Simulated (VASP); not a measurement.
# BeH2O2 (Behoite (deuterated)) (P2_12_12_1) in VASP: further runs

Aim: see how the results for BeH2O2 (Behoite (deuterated)) move with the level of theory and the settings. Levels: PBE, r2SCAN. Tasks: electric field gradients.

All numbers are computed with VASP 6.6.1; they aren't measurements. Logs are shortened: lines on timing, memory, paths and dates and some standing lists are left out, and cuts for length are marked.

### 1 Starting point

It takes space group P2_12_12_1 (No. 19, orthorhombic). Conventional cell: a = 4.536 Å, b = 4.632 Å, c = 7.038 Å, α = 90.00°, β = 90.00°, γ = 90.00°. Around Be (site symmetry 1) lie 4 O at 1.63 to 1.64 Å. H (site symmetry 1) is surrounded by 1 O at 0.97 Å. Around H (site symmetry 1) lie 1 O at 0.96 Å. Around O (site symmetry 1) lie 1 H at 0.97 Å. O (site symmetry 1) is surrounded by 1 H at 0.96 Å.

### 2 Electric field gradients, PBE

INCAR

```
ALGO = Fast ; EDIFF = 1E-8
ENCUT = 520 ; GGA = PE
ISIF = 2 ; ISMEAR = -1
LASPH = True ; LCHARG = False
LEFG = True ; LREAL = Auto
LWAVE = False ; NBANDS = 48
NELM = 80 ; PREC = Accurate
SIGMA = 0.02
```

KPOINTS

```
k-points
0
Gamma
  5 5 3
```

POSCAR

```
BeH2O2
1.0
    4.5356000000      0.0000000000      0.0000000000
    0.0000000000      4.6317000000      0.0000000000
    0.0000000000      0.0000000000      7.0379000000
Be H O
4 8 8
Direct
    0.0309000000      0.7070000000      0.6264000000
    0.4691000000      0.2930000000      0.1264000000
    0.5309000000      0.7930000000      0.3736000000
    0.9691000000      0.2070000000      0.8736000000
    0.2713000000      0.0973000000      0.5601000000
    0.2287000000      0.9027000000      0.0601000000
    0.7713000000      0.4027000000      0.4399000000
    0.7287000000      0.5973000000      0.9399000000
    0.3525000000      0.4327000000      0.7791000000
    0.1475000000      0.5673000000      0.2791000000
    0.8525000000      0.0673000000      0.2209000000
    0.6475000000      0.9327000000      0.7209000000
    0.1922000000      0.1083000000      0.0427000000
    0.3078000000      0.8917000000      0.5427000000
    0.6922000000      0.3917000000      0.9573000000
    0.8078000000      0.6083000000      0.4573000000
    0.1553000000      0.4157000000      0.7297000000
    0.3447000000      0.5843000000      0.2297000000
    0.6553000000      0.0843000000      0.2703000000
    0.8447000000      0.9157000000      0.7703000000
```

Potentials or basis: VASP PAW PBE potentials, release 64 (Be, H, O).

Launch:

```sh
> cat potpaw_PBE.64/Be/POTCAR potpaw_PBE.64/H/POTCAR potpaw_PBE.64/O/POTCAR > POTCAR
> mpirun -np 1 vasp_std > vasp.out
```

OUTCAR:

```text
EDIFF = 1E-8
   ENCUT = 520
   GGA = PE
   ISIF = 2
   ISMEAR = -1
   LASPH = True
   LREAL = Auto
   NELM = 80
   PREC = Accurate

 ion  position               nearest neighbor table
   1  0.031  0.707  0.626-  16 1.63  14 1.63  17 1.63  20 1.64
   2  0.469  0.293  0.126-  15 1.63  13 1.63  18 1.63  19 1.64
   3  0.531  0.793  0.374-  14 1.63  16 1.63  19 1.63  18 1.64
   4  0.969  0.207  0.874-  13 1.63  15 1.63  20 1.63  17 1.64
   5  0.271  0.097  0.560-  14 0.97
   6  0.229  0.903  0.060-  13 0.97
   7  0.771  0.403  0.440-  16 0.97
   8  0.729  0.597  0.940-  15 0.97
   9  0.352  0.433  0.779-  17 0.96
  10  0.148  0.567  0.279-  18 0.96
  11  0.852  0.067  0.221-  19 0.96
  12  0.648  0.933  0.721-  20 0.96
  13  0.192  0.108  0.043-   6 0.97   4 1.63   2 1.63
  14  0.308  0.892  0.543-   5 0.97   3 1.63   1 1.63
  15  0.692  0.392  0.957-   8 0.97   2 1.63   4 1.63
  16  0.808  0.608  0.457-   7 0.97   1 1.63   3 1.63
  17  0.155  0.416  0.730-   9 0.96   1 1.63   4 1.64
  18  0.345  0.584  0.230-  10 0.96   2 1.63   3 1.64
  19  0.655  0.084  0.270-  11 0.96   3 1.63   2 1.64
  20  0.845  0.916  0.770-  12 0.96   4 1.63   1 1.64

  LATTYP: Found a simple orthorhombic cell.
 ALAT       =     4.5356000000
 B/A-ratio  =     1.0211879354
 C/A-ratio  =     1.5517020901

  Lattice vectors:

 A1 = (   4.5356000000,   0.0000000000,   0.0000000000)
 A2 = (   0.0000000000,   4.6317000000,   0.0000000000)
 A3 = (   0.0000000000,   0.0000000000,   7.0379000000)

Analysis of symmetry for initial positions (statically):
=====================================================================
 Subroutine PRICEL returns:
 Original cell was already a primitive cell.

 Routine SETGRP: Setting up the symmetry group for a
 simple orthorhombic supercell.

 Subroutine GETGRP returns: Found  4 space group operations
 (whereof  1 operations were pure point group operations)
 out of a pool of  8 trial point group operations.

The static configuration has the point symmetry C_1 .
 The point group associated with its full space group is D_2 .

Analysis of symmetry for dynamics (positions and initial velocities):
=====================================================================
 Subroutine PRICEL returns:
 Original cell was already a primitive cell.

 Routine SETGRP: Setting up the symmetry group for a
 simple orthorhombic supercell.

 Subroutine GETGRP returns: Found  4 space group operations
 (whereof  1 operations were pure point group operations)
 out of a pool of  8 trial point group operations.

The dynamic configuration has the point symmetry C_1 .
 The point group associated with its full space group is D_2 .

 Subroutine INISYM returns: Found  4 space group operations
 (whereof  1 operations are pure point group operations),
 and found     1 'primitive' translations

----------------------------------------------------------------------------------------

                                     Primitive cell

  volume of cell :     147.8490

  direct lattice vectors                    reciprocal lattice vectors
     4.535600000  0.000000000  0.000000000     0.220477996  0.000000000  0.000000000
     0.000000000  4.631700000  0.000000000     0.000000000  0.215903448  0.000000000
     0.000000000  0.000000000  7.037900000     0.000000000  0.000000000  0.142087839

  length of vectors
     4.535600000  4.631700000  7.037900000     0.220477996  0.215903448  0.142087839

  position of ions in fractional coordinates (direct lattice)
     0.030900000  0.707000000  0.626400000
     0.469100000  0.293000000  0.126400000
     0.530900000  0.793000000  0.373600000
     0.969100000  0.207000000  0.873600000
     0.271300000  0.097300000  0.560100000
     0.228700000  0.902700000  0.060100000
[... 12 lines left out ...]
     0.655300000  0.084300000  0.270300000
     0.844700000  0.915700000  0.770300000

  ion indices of the primitive-cell ions
   primitive index   ion index
                 1           1
                 2           2
                 3           3
                 4           4
                 5           5
                 6           6
[... 12 lines left out ...]
                19          19
                20          20

----------------------------------------------------------------------------------------

 KPOINTS: k-points

Automatic generation of k-mesh.
[... 44 lines left out ...]
   dimension x,y,z NGX =    36 NGY =   36 NGZ =   54
   dimension x,y,z NGXF=    72 NGYF=   72 NGZF=  108
   ions per type =               4   8   8
   NGX,Y,Z   is equivalent  to a cutoff of  13.20, 12.92, 12.76 a.u.
   NGXF,Y,Z  is equivalent  to a cutoff of  26.39, 25.84, 25.51 a.u.
 SYSTEM =  unknown system
   PREC   = accura    normal or accurate (medium, high low for compatibility)
   ISTART =      0    job   : 0-new  1-cont  2-samecut
   ICHARG =      2    charge: 1-file 2-atom 10-const
   ISPIN  =      1    spin polarized calculation?
   LNONCOLLINEAR =      F non collinear calculations
   LSORBIT =      F    spin-orbit coupling
   LASPH  =      T    aspherical Exc in radial PAW
   ENCUT  =  520.0 eV  38.22 Ry    6.18 a.u.   8.43  8.61 13.09*2*pi/ulx,y,z
   NELM   =     80;   NELMIN=  2; NELMDL= -5     # of ELM steps
   EDIFF  = 0.1E-07   stopping-criterion for ELM
   LREAL  =      T    real-space projection
   EDIFFG = 0.1E-06   stopping-criterion for IOM
   NSW    =      0    number of steps for IOM
   IBRION =     -1    ionic relax: 0-MD 1-quasi-New 2-CG
   NFREE  =      0    steps in history (QN), initial steepest desc. (CG)
   ISIF   =      2    stress and relaxation
   ISYM   =      2    0-nonsym 1-usesym 2-fastsym
   POTIM  = 0.5000    time-step for ionic-motion
   TEBEG  =    0.0;   TEEND  =   0.0 temperature during run
   PSTRESS=    0.0 pullay stress
   NELECT =      64.0000    total number of electrons
   NUPDOWN=      -1.0000    fix difference up-down
   EMIN   =  10.00;   EMAX   =-10.00  energy-range for DOS
   EFERMI =   0.00;   METHOD = LEGACY
   ISMEAR =    -1;   SIGMA  =   0.02  broadening in eV -4-tet -1-fermi 0-gaus
   EFERMI_NEDOS =   21; number of points for ismear=-14 and -15
   IALGO  =     68    algorithm
   IMIX   =      4    mixing-type and parameters
     AMIX     =   0.40;   BMIX     =  1.00
     AMIX_MAG =   1.60;   BMIX_MAG =  1.00
  volume/ion in A,a.u.               =       7.39        49.89
  Fermi-wavevector in a.u.,A,eV,Ry     =   1.238403  2.340243 20.866473  1.533643
  Thomas-Fermi vector in A             =   2.372930
   LORBIT       =      0    0 simple, 1 ext, 2 COOP (PROOUT), +10 PAW based schemes
   GGA     = PE    functional components
   LHFCALC =     F    Hartree Fock is set to
   AEXX    =    0.0000 exact exchange contribution
   IVDW    =     0    specifies the selected vdW correction
   LEPSILON=     F    determine dielectric tensor
   LRPA    =     F    only Hartree local field effects (RPA)
 non-spin polarized calculation
 RMM-DIIS sequential band-by-band and
  energy-cutoff  :      520.00
  volume of cell :      147.85
 maximum number of plane-waves:      3997
 NGX is ok and might be reduce to    36
   NGX = 17   NGY = 17   NGZ = 27

 number of electron      64.0000015 magnetization

 Free energy of the ion-electron system (eV)
  ---------------------------------------------------
  ext. energy  EPLUGINS =         0.00000000
  ---------------------------------------------------
  free energy    TOTEN  =      -116.18041815 eV

  energy without entropy =     -116.18041815  energy(sigma->0) =     -116.18041815

 E-fermi :   0.1654     XC(G=0):  -9.2262

 val. band max:       -0.3084938583   @ k =   0.0000   0.0000   0.0000
 cond. band min:       5.1344212716   @ k =   0.0000   0.0000   0.0000
 fundamental gap:      5.4429151299
 Fermi energy:         0.1654487973

 k-point     1 :       0.0000    0.0000    0.0000
  band No.  band energies     occupation
      1     -19.0739      2.00000
      2     -18.3743      2.00000
      3     -18.1704      2.00000
      4     -17.8847      2.00000
      5     -17.8277      2.00000
      6     -17.7577      2.00000
[... 835 lines left out ...]
     43      12.0697      0.00000
     44      12.2958      0.00000
 [bands above 44 left out]

------------------------ aborting loop because EDIFF is reached ----------------------------------------

  FORCE on cell =-STRESS in cart. coord.  units (eV):
  Direction    XX          YY          ZZ          XY          YZ          ZX
  --------------------------------------------------------------------------------------
  -------------------------------------------------------------------------------------
  Total        5.5465141      3.4018858      2.6622292      0.0000000      0.0000000      0.0000000
  in kB       60.1052552     36.8648150     28.8494649      0.0000000      0.0000000      0.0000000
  external PRESSURE =      41.9398450 kB  Pullay stress =       0.0000000 kB

 VOLUME and BASIS-vectors are now :
 -----------------------------------------------------------------------------
  energy-cutoff  :      520.00
  volume of cell :      147.85
      direct lattice vectors                 reciprocal lattice vectors
     4.535600000  0.000000000  0.000000000     0.220477996  0.000000000  0.000000000
     0.000000000  4.631700000  0.000000000     0.000000000  0.215903448  0.000000000
     0.000000000  0.000000000  7.037900000     0.000000000  0.000000000  0.142087839

 POSITION                                       TOTAL-FORCE (eV/Angst)
 -----------------------------------------------------------------------------------
      0.14015      3.27461      4.40854         0.077955     -0.126604     -0.021295
      2.12765      1.35709      0.88959        -0.077955      0.126604     -0.021295
      2.40795      3.67294      2.62936         0.077955      0.126604      0.021295
      4.39545      0.95876      6.14831        -0.077955     -0.126604      0.021295
      1.23051      0.45066      3.94193        -0.103648      0.301076      0.105352
      1.03729      4.18104      0.42298         0.103648     -0.301076      0.105352
[... 12 lines left out ...]
      2.97218      0.39045      1.90234        -0.602706      0.011969      0.467155
      3.83122      4.24125      5.42129         0.602706     -0.011969      0.467155
 -----------------------------------------------------------------------------------
    total drift:                                0.000000     -0.000000     -0.000000

  FREE ENERGIE OF THE ION-ELECTRON SYSTEM (eV)
  ---------------------------------------------------
  free  energy   TOTEN  =      -116.1804181537 eV

  energy  without entropy=     -116.1804181537  energy(sigma->0) =     -116.18041815

 Electric field gradients (V/A^2)
---------------------------------------------------------------------
 ion       V_xx      V_yy      V_zz      V_xy      V_xz      V_yz
---------------------------------------------------------------------
   1      -0.326    -0.464     0.790    -0.082    -0.067    -0.096
   2      -0.326    -0.464     0.790    -0.082     0.067     0.096
   3      -0.326    -0.464     0.790     0.082     0.067    -0.096
   4      -0.326    -0.464     0.790     0.082    -0.067     0.096
   5     -17.436    36.667   -19.231    -8.835    -1.824     5.936
   6     -17.436    36.667   -19.231    -8.835     1.824    -5.936
[... 12 lines left out ...]
  19      87.624   -44.508   -43.117   -16.277   -50.464   -18.979
  20      87.624   -44.508   -43.117   -16.277    50.464    18.979
---------------------------------------------------------------------

 Electric field gradients after diagonalization (V/A^2)
 (convention: |V_zz| > |V_xx| > |V_yy|)
----------------------------------------------------------------------
 ion       V_xx      V_yy      V_zz     asymmetry (V_yy - V_xx)/ V_zz
----------------------------------------------------------------------
   1      -0.512    -0.288     0.801       0.280
   2      -0.512    -0.288     0.801       0.280
   3      -0.512    -0.288     0.801       0.280
   4      -0.512    -0.288     0.801       0.280
   5     -20.371   -18.355    38.726       0.052
   6     -20.371   -18.355    38.726       0.052
[... 12 lines left out ...]
  19     -77.108   -28.316   105.423       0.463
  20     -77.108   -28.316   105.423       0.463
----------------------------------------------------------------------

           NMR quadrupolar parameters

 Cq : quadrupolar parameter    Cq=e*Q*V_zz/h
 eta: asymmetry parameters     (V_yy - V_xx)/ V_zz
 Q  : nuclear electric quadrupole moment in mb (millibarn)
----------------------------------------------------------------------
 ion       Cq(MHz)       eta       Q (mb)
----------------------------------------------------------------------
   1       0.002       0.280       1.000
   2       0.002       0.280       1.000
   3       0.002       0.280       1.000
   4       0.002       0.280       1.000
   5       0.094       0.052       1.000
   6       0.094       0.052       1.000
[... 12 lines left out ...]
  19       0.255       0.463       1.000
  20       0.255       0.463       1.000
----------------------------------------------------------------------
```

It took 95 s on 1 thread of Intel Xeon 6975P-C (Granite Rapids), shared host; peak memory 0.29 GiB.

What came out:

```yaml
Free_energy: -116.1804 eV
Pressure: 4.2 GPa
Largest_force: 0.930 eV/Å
Band_gap_on_the_k_mesh: 5.44 eV, direct
```

Forces in eV/Å, atoms in the order of the input:
```
Be   0.078 -0.127 -0.021
Be  -0.078  0.127 -0.021
Be   0.078  0.127  0.021
Be  -0.078 -0.127  0.021
H   -0.104  0.301  0.105
H    0.104 -0.301  0.105
H   -0.104 -0.301 -0.105
H    0.104  0.301 -0.105
H    0.859  0.067  0.350
H   -0.859 -0.067  0.350
H    0.859 -0.067 -0.350
H   -0.859  0.067 -0.350
O   -0.141  0.092  0.131
O    0.141 -0.092  0.131
O   -0.141 -0.092 -0.131
O    0.141  0.092 -0.131
O   -0.603 -0.012 -0.467
O    0.603  0.012 -0.467
O   -0.603  0.012  0.467
O    0.603 -0.012  0.467
```

Electric field gradients, principal values (V/Å²):
```tsv
atom	Vxx	Vyy	Vzz
1 Be	-0.288	-0.512	0.801
2 Be	-0.288	-0.512	0.801
3 Be	-0.288	-0.512	0.801
4 Be	-0.288	-0.512	0.801
5 H	-18.355	-20.371	38.726
6 H	-18.355	-20.371	38.726
7 H	-18.355	-20.371	38.726
8 H	-18.355	-20.371	38.726
9 H	-20.162	-21.985	42.147
10 H	-20.162	-21.985	42.147
11 H	-20.162	-21.985	42.147
12 H	-20.162	-21.985	42.147
13 O	-27.707	-80.737	108.444
14 O	-27.707	-80.737	108.444
15 O	-27.707	-80.737	108.444
16 O	-27.707	-80.737	108.444
17 O	-28.316	-77.108	105.423
18 O	-28.316	-77.108	105.423
19 O	-28.316	-77.108	105.423
20 O	-28.316	-77.108	105.423
```

Caveat: an odd mesh through Γ misses points on the zone boundary, where band edges often lie.

(Part 1 of 2 ends here.)
